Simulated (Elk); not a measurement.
Core levels of HfCo

```
Hf Co
1.0
     3.16315    0.00000    0.00000
     0.00000    3.16315    0.00000
     0.00000    0.00000    3.16315
Hf Co
1 1
Direct
  0.00000 0.00000 0.00000
  0.50000 0.50000 0.50000
```

Atom numbers follow the list: Hf1, Co2.

The cell is the one relaxed in the Materials Project (mp-2027), not relaxed further here; entries there can be hypothetical.

Runs of this kind can end on a higher state of the open shell or of the magnetic order, so this needn't be the ground state of the method.

Theory: Elk 11.2.3 with local patches, DFT, PBE, all-electron APW+lo, Dirac cores, scalar-relativistic bands.

Settings: a Γ-centred 9×9×9 k mesh, Fermi–Dirac smearing of 0.0816 eV, R·Kmax = 8 on the mean sphere radius, lmax = 10, spin-polarised from start moments Co2 down, ending with a cell moment of -0.79 μB; no run of a second program bears this one out, and levels, gaps and moments can depend on Elk's basis and start.

Levels are Kohn–Sham eigenvalues in eV below the Fermi level. Cores are solved by the Dirac equation on point nuclei, without Breit or QED terms; the bands are scalar-relativistic. These are initial-state values: measured binding energies are usually larger (except deep s levels of the heaviest atoms), while splittings and shifts carry over better.

Hf1 (sphere radius 2.57 bohr, 69.91 e inside): 1s 65197.2, 2s 11138.8, 2p1/2 10637.2, 2p3/2 9445.2, 3s 2534.2, 3p1/2 2312.1, 3p3/2 2056.6, 3d3/2 1681.05, 3d5/2 1625.34, 4s 506.66, 4p1/2 415.66, 4p3/2 357.21, 4d3/2 207.79, 4d5/2 197.09
Co2 (sphere radius 2.20 bohr, 25.79 e inside): 1s 7584.3, 2s 891.49, 2p1/2 772.39, 2p3/2 757.57, 3s 95.00

(1) What are the spin–orbit splittings of the core shells of Co2?

Answers

(1) 2p 14.8 eV.

The Elk run behind this (2 atoms in its input) took 3.2 min of wall time on one thread (processor not recorded).
